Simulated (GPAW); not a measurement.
SiC (Moissanite):

```
CELL_PARAMETERS angstrom
3.07600 0.00000 0.00000
-1.53800 2.66389 0.00000
0.00000 0.00000 5.04800
ATOMIC_POSITIONS crystal
Si 0.66667 0.33333 0.50000
Si 0.33333 0.66667 0.00000
C 0.66667 0.33333 0.88500
C 0.33333 0.66667 0.38500
```

| Item | Value |
| --- | --- |
| Program | GPAW 26.7.0 |
| Task | relaxation of cell and atoms |
| Functional | PBEsol |
| Dispersion | D4 |
| Potentials or basis | PAW data sets generated in the run's folder for this functional |
| Cutoff | 800 eV |
| Basis | pw |
| k mesh | 7 × 7 × 4 |
| Occupations | fermi-dirac, width 0.05 eV |
| Spin | no spin polarisation |

At the start: pressure -1.0 GPa; volume 10.34 Å³/atom.

Question: Where does the relaxation end?

Answer: Over 6 steps the energy falls by 9.2 meV/atom and the volume is 10.29 Å³/atom (-0.5 %); space group P6_3mc (No. 186, to 0.05 Å).

The path:
| step | energy change (eV) | largest force (eV/Å) | pressure (GPa) | volume (Å³) |
| --- | --- | --- | --- | --- |
| 1 | 0.0000 | 0.7505 | -0.96 | 41.36 |
| 2 | -0.0260 | 0.4145 | -1.02 | 41.34 |
| 3 | -0.0362 | 0.0534 | -0.77 | 41.27 |
| 4 | -0.0364 | 0.0013 | -0.68 | 41.26 |
| 5 | -0.0366 | 0.0156 | -0.50 | 41.22 |
| 6 | -0.0366 | 0.0188 | -0.06 | 41.14 |

Final structure:
```
CELL_PARAMETERS angstrom
3.07123 0.00000 0.00000
-1.53561 2.65976 0.00000
0.00000 0.00000 5.03666
ATOMIC_POSITIONS crystal
Si 0.66667 0.33333 0.50446
Si 0.33333 0.66667 0.00446
C 0.66667 0.33333 0.88054
C 0.33333 0.66667 0.38054
```

Caveat: the real-space grid changes only in steps as the cell moves.

Timing: the PBEsol+D4 cell relaxation behind this (4 atoms in its input) needed 84 s (wall time) on one thread of Intel Xeon Platinum 8488C (Sapphire Rapids). The host was shared, so the time is rough.
